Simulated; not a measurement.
A relaxation computed with an electronic-structure code, from input to last step.

```yaml
crystal:
  lattice:
    - [4.1036071613, 0.0, 0.0]
    - [0.0, 4.1036071613, 0.0]
    - [0.0, 0.0, 4.1036071613]
  atoms:
    - { symbol: Sr, position: [0.5, 0.5, 0.5] }
    - { symbol: Sn, position: [0.0, 0.0, 0.0] }
    - { symbol: O, position: [0.5, 0.0, 0.0] }
    - { symbol: O, position: [0.0, 0.5, 0.0] }
    - { symbol: O, position: [0.0, 0.0, 0.5] }
basis:
  ecutwfc: 420
kpoints:
  mp_grid: { grid: [8, 8, 8] }
hamiltonian:
  xc: pbe
scf:
  occupations: { method: gaussian, width: 0.02 }
output:
  forces: true
  stress: true
  eigenvalues: true
relax:
  adjacent_minimum: "off"
  f_tol: 0.005
  max_steps: 80
  cell: { stress_tol: 0.05 }
```

```bash
dft run input.yaml --threads 1 --pin off --max-ram 2560MiB --backend cpu --events-out ev --progress --plain --runs-dir out
```

Computed with DFT PBE, scalar-relativistic, plane waves, PAW.

Of 4 frames 4 are shown, positions in Å and forces in eV/Å; the SCF threshold varies from step to step. Steps run on the plane waves of an earlier cell, with a Pulay correction in the pressure. The basis is chosen afresh for the last frame, the zero of the energies, and at times for earlier ones too; energy and pressure step there, also at an unchanged geometry.

```xyz
5
Lattice="4.1036 0.0000 0.0000 0.0000 4.1036 0.0000 0.0000 0.0000 4.1036" Properties=species:S:1:pos:R:3:forces:R:3 pbc="T T T" step=1 free_energy_over_end_meV_per_atom=0.03 pressure_GPa=0.34
Sr    2.0518    2.0518    2.0518    0.0000    0.0000    0.0000
Sn    0.0000    0.0000    0.0000    0.0000    0.0000    0.0000
O     2.0518    0.0000    0.0000    0.0000    0.0000    0.0000
O     0.0000    2.0518    0.0000    0.0000    0.0000    0.0000
O     0.0000    0.0000    2.0518    0.0000    0.0000    0.0000
5
Lattice="4.1072 0.0000 0.0000 0.0000 4.1072 0.0000 0.0000 0.0000 4.1072" Properties=species:S:1:pos:R:3:forces:R:3 pbc="T T T" step=2 free_energy_over_end_meV_per_atom=0.13 pressure_GPa=-0.05
Sr    2.0536    2.0536    2.0536    0.0000    0.0000    0.0000
Sn    0.0000    0.0000    0.0000    0.0000    0.0000    0.0000
O     2.0536    0.0000    0.0000    0.0000    0.0000    0.0000
O     0.0000    2.0536    0.0000    0.0000    0.0000    0.0000
O     0.0000    0.0000    2.0536    0.0000    0.0000    0.0000
5
Lattice="4.1067 0.0000 0.0000 0.0000 4.1067 0.0000 0.0000 0.0000 4.1067" Properties=species:S:1:pos:R:3:forces:R:3 pbc="T T T" step=3 free_energy_over_end_meV_per_atom=0.12 pressure_GPa=0.00
Sr    2.0533    2.0533    2.0533    0.0000    0.0000    0.0000
Sn    0.0000    0.0000    0.0000    0.0000    0.0000    0.0000
O     2.0533    0.0000    0.0000    0.0000    0.0000    0.0000
O     0.0000    2.0533    0.0000    0.0000    0.0000    0.0000
O     0.0000    0.0000    2.0533    0.0000    0.0000    0.0000
5
Lattice="4.1067 0.0000 0.0000 0.0000 4.1067 0.0000 0.0000 0.0000 4.1067" Properties=species:S:1:pos:R:3:forces:R:3 pbc="T T T" step=4 free_energy_over_end_meV_per_atom=0.00 pressure_GPa=0.01
Sr    2.0533    2.0533    2.0533    0.0000    0.0000    0.0000
Sn    0.0000    0.0000    0.0000    0.0000    0.0000    0.0000
O     2.0533    0.0000    0.0000    0.0000    0.0000    0.0000
O     0.0000    2.0533    0.0000    0.0000    0.0000    0.0000
O     0.0000    0.0000    2.0533    0.0000    0.0000    0.0000
```

Time: 21 s on 1 thread of Intel(R) Xeon(R) Platinum 8259CL CPU @ 2.50GHz (Skylake/Cascade Lake) (shared host), peak memory 0.43 GiB.